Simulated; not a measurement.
PdPt: how the free axis answers a strain

PdPt, R-3m, a = 2.748 Å, c = 13.529 Å. The structure is a Materials Project entry; whether it is the stable form wasn't checked. The program: PBEsol, PAW, 420 eV, Γ-centred 15×15×4 mesh on 6 atoms, Gaussian smearing 0.10 eV; no spin polarisation. Series: biaxial strain in the a-b plane, c and atoms relaxed; x is the strain in per cent. y is the change of c in per cent of 13.529 Å.

```tsv
x (%)	y (%)
-6.0	6.30
-4.0	4.31
-2.0	2.24
0.0	0.00
2.0	?
4.0	-3.75
6.0	-5.54
```

**Question.** Fit y = c1 x + c2 x² to the other rows, say what c1 measures, and predict the missing y.

**Answer.** Least squares on the rows shown. y = −0.9969 x + 0.01196 x². With no stress along c, c1 = −2C13/C33 = -0.997. With a term in x³ added, the coefficient of x becomes -1.046, 5 % more, which shows how far this figure hangs on the form. At x = 2.0 the fit asked for gives -1.95 %. The run gave -1.92 %, so the fit is 0.03 % too low, within the rms miss on the fitted rows (0.12 %).

Spin–orbit coupling is left out, which can shift energies with elements as heavy as these.

Wall times with 6 atoms in the input, where recorded: PBEsol single point, 23 s; PBEsol cell relaxation (6 runs), 88 s to 1.7 min each. They ran on one thread (processor not recorded). This isn't a like-for-like benchmark. The program was a development build.
